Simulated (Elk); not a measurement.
**TaAs in Elk: the effect of functional**

Crystal: TaAs.

```
Ta As
1.0
    -1.72181    1.72181    5.86794
     1.72181   -1.72181    5.86794
     1.72181    1.72181   -5.86794
Ta As
2 2
Direct
  0.49997 0.49997 0.00000
  0.24997 0.74997 0.50000
  0.08263 0.08263 0.00000
  0.83263 0.33263 0.50000
```

The cell is a database's computed one.

Alike in all runs:

```yaml
Program: Elk 11.2.3 (patched build)
Task: band structure
Potentials_or_basis: APW+lo
rgkmax: 8
k_mesh: 11 × 11 × 11
Occupations: fermi-dirac, width 0.05 eV
Spin: no spin polarisation
```

| functional | largest force (eV/Å) |
| --- | --- |
| PBEsol | 0.02 |
| LDA | 0.02 |
| PBE | ? |

**Question.** What does the run with functional PBE give?

**Answer.** Largest force 0.03 eV/Å.

Caveats: some core charge leaks from the spheres; forces at this basis size can be off by some per cent (some runs).

Time and hardware: 3 timed runs behind this (inputs of 4 atoms) took 6.9 to 8.9 min of wall time each, on 8 threads of Intel Xeon at 2.5 GHz (Skylake/Cascade Lake). The hosts were shared, so the times are rough.
